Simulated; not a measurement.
## VIr: computed DOS

```cif
data_structure
_symmetry_space_group_name_H-M 'P 1'
_symmetry_Int_Tables_number 1
_cell_length_a 2.7470
_cell_length_b 2.7470
_cell_length_c 3.6327
_cell_angle_alpha 90.000
_cell_angle_beta 90.000
_cell_angle_gamma 90.000
_cell_volume 27.41
loop_
_atom_site_label
_atom_site_type_symbol
_atom_site_fract_x
_atom_site_fract_y
_atom_site_fract_z
_atom_site_occupancy
V1 V 0.50000 0.50000 0.50000 1
Ir1 Ir 0.00000 0.00000 0.00000 1
```

The runs use the primitive cell with vectors (2.747, 0.000, 0.000), (0.000, 2.747, 0.000), (0.000, 0.000, 3.633) Å, to which the k mesh refers.

Structure from Materials Project entry mp-1281 (possibly hypothetical), not relaxed further.

No spin–orbit coupling, which matters for the heavy atoms here.

Level of theory: DFT, r2SCAN, all-electron LAPW, scalar-relativistic.

The runs use a Γ-centred 13×13×10 k mesh, Fermi–Dirac smearing of 0.05 eV, basis error target 0.5 meV/atom, no spin polarisation.

States per eV and cell, averaged over 0.4 eV, from -5.8 to 1.6 eV, with energies (bin centres) from the Fermi level; empty bins are left out. The partial columns, the largest 4 alone, are projections on Löwdin-orthogonalised atomic shells (those that the program's projection atoms carry: the occupied ones and, for some elements, an empty d or f shell; other empty shells have no column), summed over atoms of an element. Weights on diffuse s and p shells depend on that basis and aren't pure angular character.

| E (eV) | total | Ir 5d | V 3d | V 4s | Ir 6s |
| --- | --- | --- | --- | --- | --- |
| -5.7 | 1.68 | 1.04 | 0.24 | 0.16 | 0.21 |
| -5.3 | 2.30 | 1.56 | 0.40 | 0.18 | 0.13 |
| -4.9 | 2.99 | 2.02 | 0.59 | 0.22 | 0.12 |
| -4.5 | 2.32 | 1.70 | 0.43 | 0.06 | 0.08 |
| -4.1 | 2.05 | 1.56 | 0.37 | 0.02 | 0.04 |
| -3.7 | 1.73 | 1.25 | 0.34 | 0.05 | 0.05 |
| -3.3 | 1.95 | 1.39 | 0.35 | 0.06 | 0.09 |
| -2.9 | 2.22 | 1.57 | 0.46 | 0.04 | 0.09 |
| -2.5 | 1.99 | 1.35 | 0.50 | 0.03 | 0.07 |
| -2.1 | 2.91 | 1.93 | 0.76 | 0.06 | 0.08 |
| -1.7 | 1.96 | 1.04 | 0.67 | 0.10 | 0.07 |
| -1.3 | 1.54 | 0.64 | 0.62 | 0.13 | 0.05 |
| -0.9 | 1.72 | 0.61 | 0.83 | 0.12 | 0.03 |
| -0.5 | 2.59 | 0.73 | 1.58 | 0.09 | 0.04 |
| -0.1 | 2.27 | 0.54 | 1.54 | 0.06 | 0.02 |
| 0.3 | 1.64 | 0.34 | 1.20 | 0.03 | 0.01 |
| 0.7 | 1.18 | 0.23 | 0.88 | 0.02 | 0.01 |
| 1.1 | 2.87 | 0.45 | 2.31 | 0.05 | 0.02 |
| 1.5 | 2.84 | 0.64 | 2.09 | 0.04 | 0.03 |

Problem. Which of the resolved shells contributes most within 0.3 eV of the Fermi level?

Solution. V 3d, with 69 % of all states there; Ir 5d follows with 23 %.

Problem. Where is the centre of the filled Ir 5d states between -14 eV and the top of the filled states?

Solution. -3.47 eV from the Fermi level.

The run behind this (2 atoms in its input) needed 87 s (wall time) on one thread of Arm Neoverse V1. Launch command: `dft run input.yaml --threads 1 --pin off --max-ram 2048MiB --backend cpu --events-out ev --progress --plain --runs-dir out`. The host was shared, and the program was a development build.
